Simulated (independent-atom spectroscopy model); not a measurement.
## Sb₂WO₆: X-ray fluorescence

Material: Sb₂WO₆, density 6.838 g/cm³ (from a DFT-relaxed cell). Calculated with the Sherman equation for a thick sample under monochromatic light: primary fluorescence only, ideal detector. Only a fixed set of main lines is modelled (Kα, Kβ; from Sc Lℓ, Lη, Lα, Lβ1-4,6,15, Lγ1-3; from Gd Mα and Mβ, which are rough), and Siegbahn partners within 80 eV are merged at their weighted mean. Lines under 1 keV or 0.3 % are left out.

Conditions: 22.163 keV photons, incidence 60°, take-off 40° from the surface.

```csv
energy (keV),assignment,relative intensity,depth (μm)
1.773,"W Mα1,2",1.8,0.55
1.834,W Mβ,0.59,0.52
3.604,"Sb Lα1,2",3.7,1.4
3.844,Sb Lβ1,2.2,1.6
3.915,"Sb Lβ3,4",2.0,1.7
4.101,"Sb Lβ2,15",0.63,1.9
4.600,"Sb Lγ2,3",0.31,1.3
7.387,W Lℓ,3.5,3.8
8.391,"W Lα1,2",100.0,5.2
8.724,W Lη,2.0,5.7
9.525,W Lβ4,13.7,6.9
9.612,W Lβ6,1.5,7.1
9.672,W Lβ1,94.9,7.2
9.819,W Lβ3,18.4,7.4
9.960,"W Lβ2,15",26.1,7.6
11.285,W Lγ1,17.6,7.1
11.646,"W Lγ2,3",7.4,6.5
```

The depth is the 1/e sampling depth of each line in this geometry.

Q: How do the shares of the listed intensity compare with the atomic fractions?

A: W: 97.0 % of the intensity, 11.1 % of the atoms; Sb: 3.0 % of the intensity, 22.2 % of the atoms. Excitation, fluorescence yield and absorption in the matrix differ from line to line. No peak is listed for O (not excited, outside the range or under the cut).
